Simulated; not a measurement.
Runs of the program on SnSeS. Symmetry: P3m1, No. 156, trigonal system. The conventional cell has a = 3.760 Å, b = 3.760 Å, c = 6.364 Å, α = 90.00°, β = 90.00°, γ = 120.00°. Sn (site symmetry 3m) has 3 S at 2.61 Å and 3 Se at 2.69 Å as nearest neighbours. Around Se (site symmetry 3m) lie 3 Sn at 2.69 Å. Around S (site symmetry 3m) lie 3 Sn at 2.61 Å. The cell comes from a database or a generator and needn't be the stable form of this composition.

```tsv
task	level	cell	k mesh	cutoff (eV)	smearing	points for each segment of the path	level	run kind	screening (1/Å)	share of exact exchange	mesh quality	gap on the mesh (eV)	pressure (GPa)	relaxed volume (Å³/atom)	largest force (eV/Å)
relaxation of cell and atoms	PBEsol	relaxed	8 × 8 × 4	420	fermi-dirac 0.05 eV	-	-	-	-	-	not flagged	(d)	0.0	24.59	-
band structure	r2SCAN	as given	8 × 8 × 4	500	fermi-dirac 0.05 eV	14	-	-	-	-	not flagged	1.29	-0.1	-	0.02
band structure	LDA	as given	8 × 8 × 4	420	fermi-dirac 0.05 eV	14	-	-	-	-	not flagged	0.85	(b)	-	0.08
band structure	r2SCAN	as given	12 × 12 × 4	500	fixed	-	r2scan	scf	-	-	not flagged	1.29	-0.1	-	0.02
relaxation of cell and atoms	PBEsol+D4	relaxed	8 × 8 × 4	420	fermi-dirac 0.05 eV	-	-	-	-	-	not flagged	0.81	0.0	23.03	-
single point	HSE06 form with a typed share of exact exchange	as given	4 × 4 × 2	420	fermi-dirac 0.05 eV	-	-	-	0.2	0.25	coarse	(a)	-	-	0.26
relaxation of cell and atoms	HSE06	relaxed	6 × 6 × 4	420	fermi-dirac 0.05 eV	-	-	-	-	-	not flagged	1.75	-	27.65	-
relaxation of cell and atoms	PBEsol+D3(BJ)+ATM	relaxed	8 × 8 × 4	420	fermi-dirac 0.05 eV	-	-	-	-	-	not flagged	0.73	0.0	(c)	0.01
band structure	PBE0	as given	6 × 6 × 4	420	fixed	-	pbe0	scf	-	-	not flagged	2.37	-	-	0.25
single point	HSE06 form with a typed share of exact exchange	as given	4 × 4 × 2	420	fermi-dirac 0.05 eV	-	-	-	0.15	0.25	coarse	1.87	-	-	0.28
```

Alike in all rows: potentials or basis built-in PAW; no spin polarisation.

Q: Fill in the values left out.

A: (a) 1.74; (b) -2.3; (c) 22.66; (d) 0.89.

Caveats: some runs use coarse meshes; spin-orbit coupling is left out, which moves the levels of the heavy elements; the PAW data sets come from PBE, with cores solved anew for the run's functional, which leaves a small shift of forces and pressure; the plane-wave basis is chosen anew once the cell has moved, so the energies of steps on either side of that aren't comparable (some runs); this functional lacks dispersion, which binds the layers, so the pressure and a relaxed spacing across them are unreliable (some runs).

A k mesh can miss the band edges, and the runs leave out spin-orbit coupling on Se, Sn.

Not every run made on this cell is shown here.

Time and hardware: 10 timed runs behind this (inputs of 3 atoms) took 10 s to 4.2 min of wall time each (median 27 s), on 1 to 2 threads of various AMD EPYC and Intel Xeon processors, plus one NVIDIA H100 GPU for 2 of the runs. For example: r2SCAN band structure (2 runs), 10 to 18 s each on 1 to 2 threads; LDA band structure, 15 s on one thread; PBEsol cell relaxation, 37 s on 2 threads; PBE0 band structure, 38 s on one NVIDIA H100 GPU, with 2 threads; PBEsol+D4 cell relaxation, 41 s on 2 threads; HSE06 cell relaxation, 4.2 min on one NVIDIA H100 GPU, with 2 threads. This isn't a like-for-like benchmark. The hosts were shared, and the program was a development build.
